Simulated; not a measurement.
## CoF2 under pressure: fit and missing row

CoF2, P4_2/mnm, a = 4.773 Å, c = 3.236 Å. The program: PBE+U, PAW, 420 eV, Γ-centred 6×6×8 mesh on 6 atoms, Gaussian smearing 0.02 eV; U_eff Co 3.32 eV; collinear spin, largest moment 2.6 μB. Cell and atoms are relaxed at each pressure, and no other structure is tried, so the rows at high pressure may lie past a change of phase.

| V (Å³/atom) | P (GPa) |
| --- | --- |
| ? | 60.01 |
| 10.086 | 30.00 |
| 10.918 | 15.01 |
| 11.452 | 8.00 |
| 11.933 | 3.03 |
| 12.285 | 0.02 |
| 12.718 | -2.98 |

Take V0 = 12.285 Å³/atom, count pressures from its P0 = 0.02 GPa, fit the third-order Birch–Murnaghan form to the other rows, and predict the missing volume.

With the Eulerian strain f = ½[(V0/V)^(2/3) − 1] and y = (P − P0)/[3f(1 + 2f)^(5/2)], the form is the line y = B0 + 1.5 B0 (B0′ − 4) f. Rows (f, y): 0.07026, 102.4; 0.04091, 100.3; 0.02396, 98.8; 0.00978, 97.7; -0.01141, 92.8. Means f = 0.02670, y = 98.400; Σ(Δf)² = 0.003846, ΣΔfΔy = 0.4254; the slope is their ratio. y = 95.45 + 110.6 f GPa, so B0 = 95.5 GPa and B0′ = 4 + 2 × (110.6)/(3 × 95.45) = 4.77. P = 60.01 GPa is met at f = 0.11192 (y = 107.83), so V = V0 (1 + 2f)^(−3/2) = 9.074 Å³/atom. The run gave 9.025 Å³/atom, so the fit is 0.049 Å³/atom too high, 1.3 % of the span of the series, against an rms of 0.007 Å³/atom on the fitted rows. The row lies outside the fitted range. A fourth-order term fitted to the same rows gives P = 57.68 GPa at this row's volume (the line 61.88, the run 60.01), no gain. With a term in f² added B0′ becomes 5.26, so this figure hangs on the form.

The state reached may not be the lowest one. The program reads another magnetic order as possibly lower. Moments started parallel, and an antiferromagnetic order may lie lower.

Cost: 7 runs of about 9.9 core-minutes in all, on Intel Xeon 6975P-C (Granite Rapids) (shared hosts).